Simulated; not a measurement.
The system is LaNiC2.

```
La Ni C
1.0
     3.99680    0.00000    0.00000
     0.00000    2.26940    3.05973
     0.00000   -2.26940    3.05973
La Ni C
1 1 2
Direct
  0.00000 0.00054 0.00054
  0.50000 0.61158 0.61158
  0.50000 0.15180 0.45108
  0.50000 0.45108 0.15180
```

The cell is a database's computed one.

```yaml
Program: an electronic-structure code
Task: relaxation of cell and atoms
Functional: PBE
Dispersion: D3(BJ)
Potentials_or_basis: built-in PAW
Cutoff: "420 eV (not typed: the program's choice for these potentials)"
k_mesh: 7 × 7 × 7
Occupations: fermi-dirac, width 0.05 eV
Spin: collinear spin, ferromagnetic start
Starting_moments: "[0.0, 1.0, 0.0, 0.0] μB"
```

At the start: volume 13.88 Å³/atom.

Task: Where does the relaxation end?

Result: It ends after 6 steps and the volume is 13.64 Å³/atom (-1.7 %); space group Amm2 (No. 38, to 0.05 Å); moment 0.00 μB per cell.

Step by step:
| step | energy change (eV) | largest force (eV/Å) | volume (Å³) |
| --- | --- | --- | --- |
| 1 | 0.0000 | 0.1192 | 55.51 |
| 2 | -0.0091 | 0.0780 | 54.67 |
| 3 | -0.0096 | 0.0358 | 54.57 |
| 4 | -0.0097 | 0.0167 | 54.53 |
| 5 | -0.0097 | 0.0015 | 54.54 |
| 6 | -0.0086 | 0.0018 | 54.54 |

Final structure:
```
La Ni C
1.0
     3.94480    0.00000    0.00000
     0.00000    2.27157    3.04329
     0.00000   -2.27157    3.04329
La Ni C
1 1 2
Cartesian
  0.0000 0.0000 0.0007
  1.9724 0.0000 3.7230
  1.9724 -0.6813 1.8357
  1.9724 0.6813 1.8357
```

Caveat: the plane-wave basis is chosen anew once the cell has moved, so the energies of steps on either side of that aren't comparable; the starting moments weren't kept.

Timing: the PBE+D3(BJ) cell relaxation behind this (4 atoms in its input) took 75 s of wall time on 2 threads of Intel Xeon Platinum 8259CL (Skylake/Cascade Lake), with a peak memory of 0.55 GiB. Command: `dft run input.yaml --threads 2 --pin off --max-ram 5632MiB --backend cpu --events-out ev --progress --plain --runs-dir out`. The host was shared, so the time is rough. The program was a development build.
